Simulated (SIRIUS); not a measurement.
# SnIr (P6_3/mmc) in SIRIUS: reference runs

Aim: a first look at SnIr with PBEsol, on the cell as given.

Program: SIRIUS 7.12.0. These are calculated values, not measurements. Logs are shortened: lines on timing, memory, paths and dates and some standing lists are left out, and cuts for length are marked. The log counts tension as positive stress, the text compression.

## Step 1: The crystal as given

The structure is hexagonal, space group P6_3/mmc (No. 194). Conventional cell: a = 3.980 Å, b = 3.980 Å, c = 5.556 Å, α = 90.00°, β = 90.00°, γ = 120.00°. Ir (site symmetry -3m) is surrounded by 6 Sn at 2.69 Å and 2 Ir at 2.78 Å. Around Sn (site symmetry -6m2) lie 6 Ir at 2.69 Å.

## Step 2: Single point, PBEsol

Input file sirius.json:

```json
{
  "control": {
    "processing_unit": "cpu",
    "std_evp_solver_name": "lapack",
    "gen_evp_solver_name": "lapack",
    "verbosity": 2,
    "print_forces": true,
    "ortho_rf": true,
    "use_second_variation": true,
    "rmt_max": 3.0,
    "num_bands_to_print": 24,
    "save_wf": true
  },
  "parameters": {
    "electronic_structure_method": "full_potential_lapwlo",
    "xc_functionals": ["XC_GGA_X_PBE_SOL", "XC_GGA_C_PBE_SOL"],
    "core_relativity": "dirac",
    "valence_relativity": "iora",
    "num_fv_states": 66,
    "smearing": "fermi_dirac",
    "smearing_width": 0.0018374661,
    "pw_cutoff": 20,
    "gk_cutoff": 3.69,
    "lmax_apw": 11,
    "lmax_rho": 8,
    "lmax_pot": 8,
    "num_mag_dims": 0,
    "auto_rmt": 0,
    "ngridk": [8, 8, 5],
    "shiftk": [0, 0, 0],
    "num_dft_iter": 80,
    "energy_tol": 1e-07,
    "density_tol": 1e-05,
    "use_symmetry": true
  },
  "settings": {"tol_ne": 1e-10},
  "iterative_solver": {"type": "exact"},
  "mixer": {"type": "anderson", "beta": 0.5, "max_history": 8},
  "unit_cell": {
    "lattice_vectors": [[7.521109976, 0.0, 0.0], [-3.760554988, 6.513472304, 0.0], [0.0, 0.0, 10.4993183484]],
    "atom_types": ["Ir", "Sn"],
    "atom_files": {"Ir": "Ir.json", "Sn": "Sn.json"},
    "atoms": {
      "Ir": [[0.0, 0.0, 0.5], [0.0, 0.0, 0.0]],
      "Sn": [[0.6666666667, 0.3333333333, 0.75], [0.3333333333, 0.6666666667, 0.25]]
    }
  }
}
```

Input file Ir.json:

```json
{
  "name": "iridium",
  "symbol": "Ir",
  "number": 77,
  "mass": 192.217,
  "rmin": 1e-06,
  "rmt": 2.49,
  "nrmt": 800,
  "rinf": 13.6,
  "core": "1s2s2p3s3p3d4s4p4d",
  "valence": [
    {"basis": [{"enu": 0.15, "dme": 0, "n": 0, "auto": 0}, {"enu": 0.15, "dme": 1, "n": 0, "auto": 0}]},
    {"l": 0, "n": 1, "basis": [{"enu": 0.25, "dme": 0, "n": 0, "auto": 0}]},
    {"l": 1, "n": 2, "basis": [{"enu": 0.25, "dme": 0, "n": 0, "auto": 0}]},
    {"l": 2, "n": 3, "basis": [{"enu": 0.25, "dme": 0, "n": 0, "auto": 0}]},
    {"l": 3, "n": 4, "basis": [{"enu": 0.25, "dme": 0, "n": 0, "auto": 0}]},
    {"l": 4, "n": 5, "basis": [{"enu": 0.25, "dme": 0, "n": 0, "auto": 0}]}
  ],
  "lo": [
    {"l": 0, "basis": [{"enu": 0.25, "dme": 0, "n": 0, "auto": 0}, {"enu": 0.25, "dme": 1, "n": 0, "auto": 0}]},
    {
      "l": 0,
      "basis": [{"enu": -3.1041, "dme": 0, "n": 5, "auto": 1}, {"enu": -3.1041, "dme": 1, "n": 5, "auto": 1}]
    },
    {
      "l": 0,
      "basis": [{"enu": -3.1041, "dme": 1, "n": 5, "auto": 1}, {"enu": 0.25, "dme": 0, "n": 0, "auto": 0}]
    },
    {"l": 0, "basis": [{"enu": 0.25, "dme": 0, "n": 0, "auto": 0}, {"enu": 2.8306, "dme": 0, "n": 0, "auto": 0}]},
    {"l": 1, "basis": [{"enu": 0.25, "dme": 0, "n": 0, "auto": 0}, {"enu": 0.25, "dme": 1, "n": 0, "auto": 0}]},
    {
      "l": 1,
      "basis": [{"enu": -1.5221, "dme": 0, "n": 5, "auto": 1}, {"enu": -1.5221, "dme": 1, "n": 5, "auto": 1}]
    },
    {
      "l": 1,
      "basis": [{"enu": -1.5221, "dme": 1, "n": 5, "auto": 1}, {"enu": 0.25, "dme": 0, "n": 0, "auto": 0}]
    },
    {"l": 1, "basis": [{"enu": 0.25, "dme": 0, "n": 0, "auto": 0}, {"enu": 3.2177, "dme": 0, "n": 0, "auto": 0}]},
    {"l": 2, "basis": [{"enu": 0.25, "dme": 0, "n": 0, "auto": 0}, {"enu": 0.25, "dme": 1, "n": 0, "auto": 0}]},
    {"l": 2, "basis": [{"enu": 0.25, "dme": 1, "n": 0, "auto": 0}, {"enu": 0.25, "dme": 2, "n": 0, "auto": 0}]},
    {"l": 2, "basis": [{"enu": 0.25, "dme": 0, "n": 0, "auto": 0}, {"enu": 2.7661, "dme": 0, "n": 0, "auto": 0}]},
    {"l": 3, "basis": [{"enu": 0.25, "dme": 0, "n": 0, "auto": 0}, {"enu": 0.25, "dme": 1, "n": 0, "auto": 0}]},
    {
      "l": 3,
      "basis": [{"enu": -1.8196, "dme": 0, "n": 4, "auto": 1}, {"enu": -1.8196, "dme": 1, "n": 4, "auto": 1}]
    },
    {
      "l": 3,
      "basis": [{"enu": -1.8196, "dme": 1, "n": 4, "auto": 1}, {"enu": 0.25, "dme": 0, "n": 0, "auto": 0}]
    },
    {"l": 3, "basis": [{"enu": 0.25, "dme": 0, "n": 0, "auto": 0}, {"enu": 3.9919, "dme": 0, "n": 0, "auto": 0}]},
    {"l": 4, "basis": [{"enu": 0.25, "dme": 0, "n": 0, "auto": 0}, {"enu": 0.25, "dme": 1, "n": 0, "auto": 0}]},
    {"l": 4, "basis": [{"enu": 0.25, "dme": 0, "n": 0, "auto": 0}, {"enu": 3.3467, "dme": 0, "n": 0, "auto": 0}]}
  ],
  "free_atom": [... radial grid and density of the free atom, the start of the SCF ...]
}
```

Input file Sn.json:

```json
{
  "name": "tin",
  "symbol": "Sn",
  "number": 50,
  "mass": 118.71,
  "rmin": 1e-06,
  "rmt": 2.4,
  "nrmt": 800,
  "rinf": 17.22,
  "core": "1s2s2p3s3p3d",
  "valence": [
    {"basis": [{"enu": 0.15, "dme": 0, "n": 0, "auto": 0}, {"enu": 0.15, "dme": 1, "n": 0, "auto": 0}]},
    {"l": 0, "n": 1, "basis": [{"enu": 0.173, "dme": 0, "n": 0, "auto": 0}]},
    {"l": 1, "n": 2, "basis": [{"enu": 0.25, "dme": 0, "n": 0, "auto": 0}]},
    {"l": 2, "n": 3, "basis": [{"enu": 0.25, "dme": 0, "n": 0, "auto": 0}]},
    {"l": 3, "n": 4, "basis": [{"enu": 0.25, "dme": 0, "n": 0, "auto": 0}]}
  ],
  "lo": [
    {"l": 0, "basis": [{"enu": 0.173, "dme": 0, "n": 0, "auto": 0}, {"enu": 0.173, "dme": 1, "n": 0, "auto": 0}]},
    {
      "l": 0,
      "basis": [{"enu": -4.5045, "dme": 0, "n": 4, "auto": 1}, {"enu": -4.5045, "dme": 1, "n": 4, "auto": 1}]
    },
    {
      "l": 0,
      "basis": [{"enu": -4.5045, "dme": 1, "n": 4, "auto": 1}, {"enu": 0.173, "dme": 0, "n": 0, "auto": 0}]
    },
    {
      "l": 0,
      "basis": [{"enu": 0.173, "dme": 0, "n": 0, "auto": 0}, {"enu": 2.9508, "dme": 0, "n": 0, "auto": 0}]
    },
    {"l": 1, "basis": [{"enu": 0.25, "dme": 0, "n": 0, "auto": 0}, {"enu": 0.25, "dme": 1, "n": 0, "auto": 0}]},
    {
      "l": 1,
      "basis": [{"enu": -2.8943, "dme": 0, "n": 4, "auto": 1}, {"enu": -2.8943, "dme": 1, "n": 4, "auto": 1}]
    },
    {
      "l": 1,
      "basis": [{"enu": -2.8943, "dme": 1, "n": 4, "auto": 1}, {"enu": 0.25, "dme": 0, "n": 0, "auto": 0}]
    },
    {"l": 1, "basis": [{"enu": 0.25, "dme": 0, "n": 0, "auto": 0}, {"enu": 3.4444, "dme": 0, "n": 0, "auto": 0}]},
    {"l": 2, "basis": [{"enu": 0.25, "dme": 0, "n": 0, "auto": 0}, {"enu": 0.25, "dme": 1, "n": 0, "auto": 0}]},
    {
      "l": 2,
      "basis": [{"enu": -0.5616, "dme": 0, "n": 4, "auto": 1}, {"enu": -0.5616, "dme": 1, "n": 4, "auto": 1}]
    },
    {
      "l": 2,
      "basis": [{"enu": -0.5616, "dme": 1, "n": 4, "auto": 1}, {"enu": 0.25, "dme": 0, "n": 0, "auto": 0}]
    },
    {"l": 2, "basis": [{"enu": 0.25, "dme": 0, "n": 0, "auto": 0}, {"enu": 3.8611, "dme": 0, "n": 0, "auto": 0}]},
    {"l": 3, "basis": [{"enu": 0.25, "dme": 0, "n": 0, "auto": 0}, {"enu": 0.25, "dme": 1, "n": 0, "auto": 0}]},
    {"l": 3, "basis": [{"enu": 0.25, "dme": 0, "n": 0, "auto": 0}, {"enu": 3.2708, "dme": 0, "n": 0, "auto": 0}]}
  ],
  "free_atom": [... radial grid and density of the free atom, the start of the SCF ...]
}
```

Input file sirius_start.json:

```json
{
  "control": {
    "processing_unit": "cpu",
    "std_evp_solver_name": "lapack",
    "gen_evp_solver_name": "lapack",
    "verbosity": 1,
    "print_forces": false,
    "ortho_rf": true,
    "use_second_variation": true,
    "rmt_max": 3.0,
    "num_bands_to_print": 24,
    "save_wf": false
  },
  "parameters": {
    "electronic_structure_method": "full_potential_lapwlo",
    "xc_functionals": ["XC_LDA_X", "XC_LDA_C_PW"],
    "core_relativity": "dirac",
    "valence_relativity": "iora",
    "num_fv_states": 66,
    "smearing": "fermi_dirac",
    "smearing_width": 0.0055123983,
    "pw_cutoff": 20,
    "gk_cutoff": 2.96,
    "lmax_apw": 11,
    "lmax_rho": 8,
    "lmax_pot": 8,
    "num_mag_dims": 0,
    "auto_rmt": 0,
    "ngridk": [3, 3, 2],
    "shiftk": [0, 0, 0],
    "num_dft_iter": 30,
    "energy_tol": 0.01,
    "density_tol": 0.05,
    "use_symmetry": true
  },
  "settings": {"tol_ne": 1e-10},
  "iterative_solver": {"type": "exact"},
  "mixer": {"type": "anderson", "beta": 0.5, "max_history": 8},
  "unit_cell": {
    "lattice_vectors": [[7.521109976, 0.0, 0.0], [-3.760554988, 6.513472304, 0.0], [0.0, 0.0, 10.4993183484]],
    "atom_types": ["Ir", "Sn"],
    "atom_files": {"Ir": "Ir.json", "Sn": "Sn.json"},
    "atoms": {
      "Ir": [[0.0, 0.0, 0.5], [0.0, 0.0, 0.0]],
      "Sn": [[0.6666666667, 0.3333333333, 0.75], [0.3333333333, 0.6666666667, 0.25]]
    }
  }
}
```

Potentials or basis: all-electron FP-LAPW, apw+lo standard.

Launch:

```bash
$ OMP_NUM_THREADS=1 sirius.scf --input=sirius_start.json --output=start.json
$ OMP_NUM_THREADS=1 sirius.scf --input=sirius.json --output=output.json --task=1
```

The log of the run:

```text
[info] SIRIUS version : 7.12.0
[info] number of MPI ranks           : 1
[info] MPI grid                      : 1 1
[info] maximum number of OMP threads : 1
[fft] FFT context for density and potential
[fft] =====================================
[fft]   plane wave cutoff                     : 20
[fft]   grid size                             : 50 50 72   total : 180000
[fft]   grid limits                           : -24 25   -24 25   -35 36
[fft]   number of G-vectors within the cutoff : 69457
[fft]   number of G-shells                    : 3410
[fft] FFT context for coarse grid
[fft] =====================================
[fft]   plane wave cutoff                     : 7.38
[fft]   grid size                             : 20 20 27   total : 10800
[fft]   grid limits                           : -9 10   -9 10   -13 13
[fft]   number of G-vectors within the cutoff : 3475
[fft]   number of G-shells                    : 221
[unit cell] lattice vectors
[unit cell]   a1 :       7.5211099760      0.0000000000      0.0000000000
[unit cell]   a2 :      -3.7605549880      6.5134723040      0.0000000000
[unit cell]   a3 :       0.0000000000      0.0000000000     10.4993183484
[unit cell] reciprocal lattice vectors
[unit cell]   b1 :       0.8354066524      0.4823222556     -0.0000000000
[unit cell]   b2 :       0.0000000000      0.9646445112      0.0000000000
[unit cell]   b3 :       0.0000000000     -0.0000000000      0.5984374508
[unit cell] unit cell volume :       514.34629288 [a.u.^3]
[unit cell] 1/sqrt(omega)    :         0.04409326
[unit cell] MT volume        :       245.14684396 (47.66%)
[unit cell] IT volume        :       269.19944892 (52.34%)
[unit cell] number of atom types : 2
[unit cell] type id : 0 symbol : Ir mt_radius :   2.490000 num_atoms : 2
[unit cell] type id : 1 symbol : Sn mt_radius :   2.400000 num_atoms : 2
[unit cell] total number of atoms : 4
[unit cell] number of symmetry classes : 2
[unit cell] atom id  type id  class id             position                      vector_field
[unit cell] ------------------------------------------------------------------------------------------
[... 481 lines left out ...]
[find] <rho|V^{H}>                    :  -81718.46621072
[find] smearing (-TS)                 :      -0.00046448
[find] SCF correction                 :       0.00013424
[find] Total energy                   :  -48058.93230633 (Ha),  -96117.86461266 (Ry)
[find] Free energy (E-TS)             :  -48058.93277081 (Ha),  -96117.86554161 (Ry)
[find] band gap (eV)                  :       0.00000000
[find] Efermi                         :       0.34951655
[find] iteration : 7, RMS (target) : 6.6375e-06 (1.0000e-05) , energy difference (target) : 9.5810e-08 (1.0000e-07)
[find] converged after 8 SCF iterations!
Warning in function "check_num_electrons" at src/density/density.cpp:1179
wrong number of electrons
  obtained value : 254
  target value : 254
  difference : 1.00865e-05
  total core leakage : 3.11546e-07
    atom class : 0, core leakage : 1.55352e-07
    atom class : 1, core leakage : 4.20927e-10
[find] Charges and magnetic moments
[find] --------------------------------------------------------------------------------
[find] atom      charge    core leakage
[find] --------------------------------------------------------------------------------
[find]    0   75.554598    1.553522e-07
[find]    1   75.554598    1.553522e-07
[find]    2   47.757765    4.209271e-10
[find]    3   47.757765    4.209271e-10
[find] total core leakage    : 3.11546158e-07
[find] interstitial charge   : 7.375264
[find] total charge          : 253.999990
[find] Energy
[find] --------------------------------------------------------------------------------
[find] valence_eval_sum               :    -130.18957239
[find] core_eval_sum                  :  -29232.15848069
[find] kinetic energy                 :   53690.39396896
[find] enuc                           :  -59876.54659299
[find] <rho|V^{XC}>                   :   -1334.27581132
[find] <rho|E^{XC}>                   :   -1013.54671118
[find] <mag|B^{XC}>                   :       0.00000000
[find] <rho|V^{H}>                    :  -81718.46621072
[find] smearing (-TS)                 :      -0.00046448
[find] SCF correction                 :       0.00013424
[find] Total energy                   :  -48058.93230633 (Ha),  -96117.86461266 (Ry)
[find] Free energy (E-TS)             :  -48058.93277081 (Ha),  -96117.86554161 (Ry)
[find] band gap (eV)                  :       0.00000000
[find] Efermi                         :       0.34951655
[ground_state]
[ground_state] ==== total Forces in Ha/bohr =====
[ground_state] atom:    0, force:       0.0000000      0.0000000      0.0000000
[ground_state] atom:    1, force:       0.0000000      0.0000000      0.0000000
[ground_state] atom:    2, force:       0.0000000      0.0000000      0.0000000
[ground_state] atom:    3, force:      -0.0000000     -0.0000000     -0.0000000
[ground_state] ==== contribution from density =====
[ground_state] atom:    0, force:       0.0000000      0.0000000      0.0000000
[ground_state] atom:    1, force:       0.0000000      0.0000000      0.0000000
[ground_state] atom:    2, force:       0.0000000      0.0000000      0.0000000
[ground_state] atom:    3, force:      -0.0000000     -0.0000000     -0.0000000
[ground_state] ==== contribution from Hartree potential =====
[ground_state] atom:    0, force:       0.0000000      0.0000000      0.0000000
[ground_state] atom:    1, force:       0.0000000      0.0000000      0.0000000
[ground_state] atom:    2, force:       0.0000000      0.0000000      0.0000000
[ground_state] atom:    3, force:       0.0000000     -0.0000000      0.0000000
[ground_state] ==== contribution from IBS =====
[ground_state] atom:    0, force:       0.0000000      0.0000000      0.0000000
[ground_state] atom:    1, force:       0.0000000      0.0000000      0.0000000
[ground_state] atom:    2, force:       0.0000000      0.0000000      0.0000000
[ground_state] atom:    3, force:       0.0000000     -0.0000000      0.0000000
```

Wall time 5.1 min (1 thread of Arm Neoverse V1, shared host); peak memory 0.83 GiB.

What came out:

```yaml
Free_energy: -1307750.1822 eV
Band_gap_on_the_k_mesh: none (metal or under the smearing width)
All_electrons_inside_the_program's_atomic_spheres: Ir 75.55; Sn 47.76 (radii Ir 2.49, Sn 2.4 bohr)
```

Spin-orbit coupling is left out, which matters for the levels of Ir.
